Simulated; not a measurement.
## B vacancy in BP

Theory: DFT PBE, scalar-relativistic, plane waves, PAW. Run with 420 eV cutoff, 2×2×2 k-mesh, shifted by half a step, Gaussian smearing of 0.01 eV, collinear spin.

Host crystal, relaxed:

```
B P
1.0
     3.19974    0.00000    0.00000
    -1.59987    2.77106    0.00000
     0.00000    0.00000    5.30562
B P
2 2
Direct
  0.66667 0.33333 0.50038
  0.33333 0.66667 0.00038
  0.66667 0.33333 0.87462
  0.33333 0.66667 0.37462
```

Supercell of 36 atoms, rows in host cell vectors: 1 -1 1; 1 2 1; -2 -1 1. Atoms relax at the host's cell from a start displaced at random by 0.05 Å near the defect, so other minima may exist. The cell is small, so energies carry finite-size errors of tenths of an eV. The host's Kohn–Sham gap is 1.08 eV.

Starting moments were lost in some runs.

Defect: B vacancy at (0.667, 0.333, 0.500) of the host cell, charge -2.

Give the relaxed supercell.

```
B P
1.0
     4.79962   -2.77106    5.30562
     0.00000    5.54212    5.30562
    -4.79962   -2.77106    5.30562
B P
17 18
Direct
  0.27844 0.60779 0.61239
  0.94069 0.28002 0.27798
  0.27846 0.28002 0.94022
  0.61286 0.60782 0.27794
  0.94062 0.94566 0.61240
  0.27673 0.94386 0.27629
  0.94512 0.61231 0.94465
  0.61285 0.94571 0.94017
  0.21982 0.22359 0.55598
  0.88874 0.55594 0.56011
  0.55647 0.22359 0.21934
  0.88876 0.22779 0.88829
  0.22270 0.55442 0.22220
  0.55643 0.88696 0.55596
  0.88726 0.88983 0.22222
  0.56063 0.55593 0.88826
  0.22269 0.88986 0.88681
  0.73221 0.39938 0.73171
  0.40421 0.73374 0.73547
  0.06660 0.40313 0.40375
  0.40424 0.40313 0.06611
  0.73595 0.73374 0.40373
  0.06657 0.07140 0.73549
  0.40132 0.06846 0.40087
  0.06970 0.73686 0.06924
  0.73597 0.07141 0.06610
  0.35303 0.34278 0.67518
  0.01466 0.68191 0.67972
  0.67565 0.34281 0.35250
  0.01474 0.34737 0.01421
  0.34799 0.67914 0.34752
  0.67559 0.02025 0.67512
  0.01200 0.01514 0.34752
  0.68018 0.68192 0.01421
  0.34798 0.01515 0.01157
```
Around the defect: 1 P at 1.91 Å, 2 P at 1.92 Å, 1 P at 1.93 Å. The run ended with a moment of 0.00 μB, which may not be the ground spin state.

This wurtzite form isn't the usual stable structure of the compound.

Wall times, where recorded: PBE single point (36 atoms), 3.5 s; PBE relaxation (4 runs, 35 atoms), 80 s to 2.3 min each. They ran on 4 threads of Arm Neoverse V1. Launch command: `dft run input.yaml --threads 4 --pin off --max-ram 10240MiB --backend cpu --events-out ev --progress --plain --runs-dir out`. Each time covers all that its run computed. The machines were shared, and the program was a development build.
